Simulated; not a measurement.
# CaAs2Pd2 (I4/mmm): further runs

The runs below take CaAs2Pd2 through relaxation of cell and atoms, with revPBE+D3(BJ), revPBE+D4.

Everything below comes from runs of the program. Logs are shortened: lines on timing, memory, paths and dates and some standing lists are left out, and cuts for length are marked.

### Step 1. The crystal as given

Symmetry: I4/mmm, No. 139, tetragonal system. Conventional cell: a = 4.310 Å, b = 4.310 Å, c = 10.227 Å, α = 90.00°, β = 90.00°, γ = 90.00°. Pd (site symmetry -4m2) is surrounded by 4 As at 2.53 Å. As (site symmetry 4mm) is surrounded by 1 As at 2.46 Å and 4 Pd at 2.53 Å. Ca (site symmetry 4/mmm) is surrounded by 8 As at 3.29 Å and 8 Pd at 3.34 Å.

The cell is a database's computed one.

### Step 2. Relaxation of cell and atoms, revPBE+D3(BJ)

input.yaml reads:

```yaml
crystal:
  lattice:
    - [-2.1548951894, 2.1548951894, 5.1133625126]
    - [2.1548951894, -2.1548951894, 5.1133625126]
    - [2.1548951894, 2.1548951894, -5.1133625126]
  atoms:
    - { symbol: Pd, position: [0.25, 0.75, 0.5] }
    - { symbol: Pd, position: [0.75, 0.25, 0.5] }
    - { symbol: As, position: [0.62025268, 0.62025268, 0.0] }
    - { symbol: As, position: [0.37974732, 0.37974732, 0.0] }
    - { symbol: Ca, position: [0.0, 0.0, 0.0] }
hamiltonian:
  xc: revpbe
  pseudopotentials: { kind: paw }
  dispersion: d3bj
kpoints:
  mp_grid: { grid: [9, 9, 9] }
scf:
  occupations: { method: fermi_dirac, width: 0.05 }
output:
  forces: true
  stress: true
relax:
  f_tol: 0.01
  max_steps: 40
  cell: { stress_tol: 0.05 }
```

Potentials or basis: built-in PAW.

Started as:

```bash
$ dft run input.yaml --threads 2 --pin off --max-ram 5632MiB --backend cpu --events-out ev --progress --plain --runs-dir out
```

The log of the run:

```text
Warning: RAYON_NUM_THREADS=2 ignored (pool sized by the plan → 2); use --threads N
Engine: dft, x86_64-unknown-linux-gnu
Pseudopotentials: kind: paw
Pseudopotential: Pd, paw, valence charge 18, recommended cutoff 420 eV (normal), Pd.paw
Pseudopotential: As, paw, valence charge 15, recommended cutoff 420 eV (normal), As.paw
Pseudopotential: Ca, paw, valence charge 10, recommended cutoff 420 eV (normal), Ca.paw
Functional definition: revPBE
  parameter kappa = 1.245
  parameter beta = 0.06672455060314922
  exchange = pbe_x(kappa = kappa, mu = beta*pi^2/3)
  correlation = pbe_c(beta = beta)
Crystal: 5 atoms, lattice volume = 94.977 Å³
Basis set: ecut = 420 eV, 1857 PW (Γ), exchange–correlation on 80×80×80 points (8 copies of the dense FFT grid, shifted against one another)
Bands: 46, of which v1, the nominal top of the filled ones, is band 38 counted from 1 (37 counted from 0)
Symmetry: 16 space group operations
Space group: I4/mmm (ITA 139), of the structure as read, at distance tolerance 4.6e-5 Å
k-points: 75 of 729
Non-local potential: Pd, projectors of the file, l = 0: 2, l = 1: 2, l = 2: 2, l = 3: 1
Non-local potential: As, projectors of the file, l = 0: 2, l = 1: 2, l = 2: 3, l = 3: 1
Non-local potential: Ca, projectors of the file, l = 0: 3, l = 1: 2, l = 2: 2
PAW form: soft (Blöchl's): semilocal exchange-correlation on the pseudo side does not see the compensation charge
PAW frozen core: Pd, regenerated for the run's functional, and the local potential with it (the file was generated under x = pbe(κ = 0.804, μ = 0.2195149727645171), c = pbe(β = 0.06672455060314922))
PAW frozen core: As, regenerated for the run's functional, and the local potential with it (the file was generated under x = pbe(κ = 0.804, μ = 0.2195149727645171), c = pbe(β = 0.06672455060314922))
PAW frozen core: Ca, regenerated for the run's functional, and the local potential with it (the file was generated under x = pbe(κ = 0.804, μ = 0.2195149727645171), c = pbe(β = 0.06672455060314922))
PAW one-centre angular grid: Pd, 590 points (default); XC on 64 Gauss nodes
PAW one-centre angular grid: As, 590 points (default); XC on 64 Gauss nodes
PAW one-centre angular grid: Ca, 110 points (default); XC on 64 Gauss nodes
Initial density: superposition of atomic densities (neutral atoms: chi_scale 0, normalization atom), corrected by the library's trained network
Initial wavefunctions: pseudopotential atomic-orbital guess
Functional: x = revpbe(κ = 1.245, μ = 0.2195149727645171), c = pbe(β = 0.06672455060314922)
SCF iter   1: F=—  HF=-25505.511494 eV  |F-HF|=—  |Δ(HF+E_count)|=         —  Δρ=3.92e-3  dr2=2.02e-2  ethr=1.77e-3  ⟨swp⟩=6.8  Hψ=13752  notcnv=0  defer=17
preconditioner: auto → Kerker (q_TF=auto, 2.629 Å⁻¹)  [metal: Δε(μ)=0.030 eV  Ē_g=10.390 eV  σ=0.050 eV  W_gap=0.14  n_scr=32 (ndim 8)  ℏωp=23.5 eV  f_vac=0.000  D(μ)=2.37/eV (n_scr^D=14)]
SCF iter   2: F=—  HF=-25505.510549 eV  |F-HF|=—  |Δ(HF+E_count)|=   9.45e-4  Δρ=1.60e-3  dr2=2.80e-3  ethr=2.66e-5  ⟨swp⟩=1.5  Hψ=4166  notcnv=0  defer=75
SCF iter   3: F=—  HF=-25505.510522 eV  |F-HF|=—  |Δ(HF+E_count)|=   2.76e-5  Δρ=5.54e-4  dr2=3.78e-4  ethr=3.69e-6  ⟨swp⟩=2.1  Hψ=4038  notcnv=0  defer=75
SCF iter   4: F=—  HF=-25505.510529 eV  |F-HF|=—  |Δ(HF+E_count)|=   7.32e-6  Δρ=1.42e-4  dr2=3.18e-5  ethr=4.98e-7  ⟨swp⟩=2.0  Hψ=4384  notcnv=0  defer=75
SCF iter   5: F=—  HF=-25505.510530 eV  |F-HF|=—  |Δ(HF+E_count)|=   7.87e-7  Δρ=6.25e-5  dr2=7.11e-6  ethr=4.19e-8  ⟨swp⟩=2.0  Hψ=5463  notcnv=0  defer=75
[... 81 lines left out ...]
iter 7 did not close the SCF: its close was put off for the readings that it lacked (scf_convergence_deferred on its scf_iter line)
SCF iter   7: F=-25505.569490 eV  HF=-25505.569490 eV  |F-HF|=0.00e0  |Δ(HF+E_count)|=  7.28e-12  Δρ=4.19e-8  dr2=9.92e-13  ethr=1.00e-12  ⟨swp⟩=1.0  Hψ=3450  notcnv=0
iter 8 did not close the SCF: its close was put off for the readings that it lacked (scf_convergence_deferred on its scf_iter line)
SCF iter   8: F=-25505.569490 eV  HF=-25505.569490 eV  |F-HF|=7.28e-12  |Δ(HF+E_count)|=    0.00e0  Δρ=1.33e-8  dr2=9.44e-14  ethr=1.00e-12  ⟨swp⟩=1.0  Hψ=3450  notcnv=0
SCF iter   9: F=-25505.569490 eV  HF=-25505.569490 eV  |F-HF|=0.00e0  |Δ(HF+E_count)|=    0.00e0  Δρ=3.39e-9  dr2=1.05e-14  ethr=1.00e-12  ⟨swp⟩=1.8  Hψ=7881  notcnv=0
SCF 7 converged in 9 iterations: F = -25505.569490 eV  dr2 = 1.05e-14
relax step   7: F+E_penalty+E_count = -25505.56949010 eV  Δ(F+E_penalty+E_count) = -1.254e-6 eV  max|allowed force component| = 5.300e-4 eV/Å  Δτ_max = 0.0000 Å  P = -0.002 GPa  Ω = 90.724 Å³  stress off target by 2.69e-3 GPa  SCF on the basis re-selected at this cell (its energy is not comparable with the rows above)  (9 SCF iters)
basis re-selected at this cell: Δ(F+E_penalty+E_count) = -1.254e-6 eV, ΔP = -0.000 GPa vs the last step (what re-selecting the basis moved, of the pressure what is left beyond the Pulay correction that the steps carried, after the strain that the cell walked since its last selection, with what the two solves' SCF thresholds leave and, on support functions, any second-order correction that the steps lacked; it is no measure of the basis error at this ecutwfc). This SCF's stress stands 2.69e-3 GPa from its target on what of the cell is left free (relax.cell.stress_tol is 5.00e-2 GPa) and its largest allowed force component is 5.30e-4 eV/Å (relax.f_tol is 1.00e-2 eV/Å): within both
SCF converged after 9 iterations
Free energy (F): -25505.569490 eV
Harris-Foulkes:  -25505.569490 eV  (|F-HF|=0.00e0)
Internal energy: -25505.553393 eV  (E = F + TS)
E sigma→0 (E₀):  -25505.561442 eV
Entropy (-TS):   -0.016097 eV (-3.219 meV/atom)
Fermi energy:    14.700832 eV
--- Per-component energies (eV) ---
  E_band       = -910.070538
  E_kinetic    = 1521.047577
  E_local      = -8768.468258  (includes V_loc(G=0)·N_el)
  E_nonlocal   = -844.476830
  E_hartree    = 4101.055828
  E_xc         = -637.739953
  E_vxc        = -758.504212  (∫ρ·V_xc dr)
  E_paw        = -12054.551640  (= ΣΔE_a)
  E_vpaw       = -261.780938  (= ΣTr[D̂ρ^β])
  E_aug_tail   = 0.000459  (compensation charges beyond the density's cutoff)
  E_ewald      = -8816.982309
  E_disp       = -4.907907  (pairwise vdW)
  E_core_change = -0.530361  (= ΣΔE_core)
  E_smearing   = -0.016097  (= −TS)
  E_closure    = 0.000000  (closes the sum)
  Σ components = -25505.569490   (vs F -25505.569490, Δ=0.00e0)
--- Forces (eV/Å), atoms counted from 1 ---
  atom   1  Pd     0.00000000    -0.00000000     0.00000000
  atom   2  Pd    -0.00000000     0.00000000     0.00000000
  atom   3  As     0.00000000     0.00000000     0.00053003
  atom   4  As     0.00000000     0.00000000    -0.00053003
  atom   5  Ca     0.00000000     0.00000000    -0.00000000
  max |Σ_I F_I| component: 8.67e-19 eV/Å
--- Stress (GPa, compression-positive) ---
       -0.002693      -0.000000       0.000000
       -0.000000      -0.002693      -0.000000
        0.000000      -0.000000      -0.000770
  P = ⅓ Tr σ = -0.0021 GPa (-0.021 kbar)
--- Relaxed structure (5 steps of the walk, 5 accepted, 2 SCFs on fresh bases) ---
  F+E_penalty+E_count = -25505.56949010 eV   max|allowed force component| = 5.300e-4 eV/Å   (the final SCF, on the basis selected at the relaxed cell)
  cell:  # Å, volume = 90.7243 Å³
    - [-2.1116787547762685, 2.1116787547762685, 5.0863685828897705]
    - [2.1116787547762685, -2.1116787547762685, 5.0863685828897705]
    - [2.1116787547762685, 2.1116787547762685, -5.0863685828897705]
  atoms:
    - { symbol: Pd, position: [0.2499999999999999, 0.75, 0.5000000000000001] }
    - { symbol: Pd, position: [0.75, 0.2499999999999999, 0.5000000000000001] }
    - { symbol: As, position: [0.6178129791148059, 0.6178129791148059, -1.1265197375621115e-34] }
    - { symbol: As, position: [0.3821870208851939, 0.3821870208851939, -1.1040300081358016e-34] }
    - { symbol: Ca, position: [8.48132452814669e-21, 8.481324528146527e-21, -1.6450520755372734e-34] }
```

Run time: 27 s. Hardware: 2 threads of Intel Xeon 6975P-C (Granite Rapids), shared host; peak memory 0.64 GiB.

What came out:

| Property | Result |
| --- | --- |
| Free energy | -25505.5695 eV |
| Relaxed volume | 18.14 Å³/atom |
| Relaxed cell | a = 5.898 Å, b = 5.898 Å, c = 5.898 Å, α = 138.04°, β = 138.04°, γ = 60.84° |
| Space group after relaxing (to 0.05 Å) | I4/mmm (No. 139) |
| Energy gained by relaxing | 11.8 meV/atom |
| Ionic steps | 7 |
| Pressure after relaxing | 0.0 GPa |

Step by step:
```csv
step,energy change (eV),largest force (eV/Å),volume (Å³)
1,0.0000,0.0826,94.98
2,-0.0577,0.1826,90.29
3,-0.0599,0.0244,90.76
4,-0.0601,0.0010,90.73
5,-0.0589,0.0008,90.73
6,-0.0590,0.0005,90.72
7,-0.0590,0.0005,90.72
```

Final structure:
```xyz
5
Lattice="-2.1117 2.1117 5.0864 2.1117 -2.1117 5.0864 2.1117 2.1117 -5.0864" Properties=species:S:1:pos:R:3 pbc="T T T"
Pd    2.1117    0.0000    2.5432
Pd    0.0000    2.1117    2.5432
As    0.0000    0.0000    6.2848
As    0.0000    0.0000    3.8879
Ca    0.0000    0.0000    0.0000
```

Caveat: the plane-wave basis is chosen anew once the cell has moved, so the energies of steps on either side of that aren't comparable; the PAW data sets come from PBE, with cores solved anew for the run's functional, which leaves a small shift of forces and pressure.

### Step 3. Relaxation of cell and atoms, revPBE+D4

input.yaml, as its differences from that of step 2:

```diff
@@ -14,3 +14,3 @@
   pseudopotentials: { kind: paw }
-  dispersion: d3bj
+  dispersion: d4
 kpoints:
```

Potentials or basis: built-in PAW.

Started as:

```bash
$ dft run input.yaml --threads 2 --pin off --max-ram 5632MiB --backend cpu --events-out ev --progress --plain --runs-dir out
```

It took 19 s on 2 threads of Intel Xeon 6975P-C (Granite Rapids), shared host; peak memory 0.63 GiB.

Results (log left out):

| Item | Value |
| --- | --- |
| Free energy | -25503.9607 eV |
| Relaxed volume | 18.71 Å³/atom |
| Relaxed cell | a = 5.937 Å, b = 5.937 Å, c = 5.937 Å, α = 137.75°, β = 137.75°, γ = 61.29° |
| Space group after relaxing (to 0.05 Å) | I4/mmm (No. 139) |
| Energy gained by relaxing | 1.3 meV/atom |
| Ionic steps | 5 |
| Pressure after relaxing | 0.0 GPa |

The path:
```tsv
step	energy change (eV)	largest force (eV/Å)	volume (Å³)
1	0.0000	0.0673	94.98
2	-0.0065	0.0678	93.48
3	-0.0068	0.0142	93.56
4	-0.0068	0.0011	93.56
5	-0.0064	0.0010	93.56
```

Final structure:
```cif
data_structure
_symmetry_space_group_name_H-M 'P 1'
_symmetry_Int_Tables_number 1
_cell_length_a 5.9371
_cell_length_b 5.9371
_cell_length_c 5.9371
_cell_angle_alpha 137.746
_cell_angle_beta 137.746
_cell_angle_gamma 61.292
_cell_volume 93.56
loop_
_atom_site_label
_atom_site_type_symbol
_atom_site_fract_x
_atom_site_fract_y
_atom_site_fract_z
_atom_site_occupancy
Pd1 Pd 0.25000 0.75000 0.50000 1
Pd2 Pd 0.75000 0.25000 0.50000 1
As1 As 0.61912 0.61912 0.00000 1
As2 As 0.38088 0.38088 0.00000 1
Ca1 Ca 0.00000 0.00000 0.00000 1
```

Caveat: the plane-wave basis is chosen anew once the cell has moved, so the energies of steps on either side of that aren't comparable; the PAW data sets come from PBE, with cores solved anew for the run's functional, which leaves a small shift of forces and pressure.
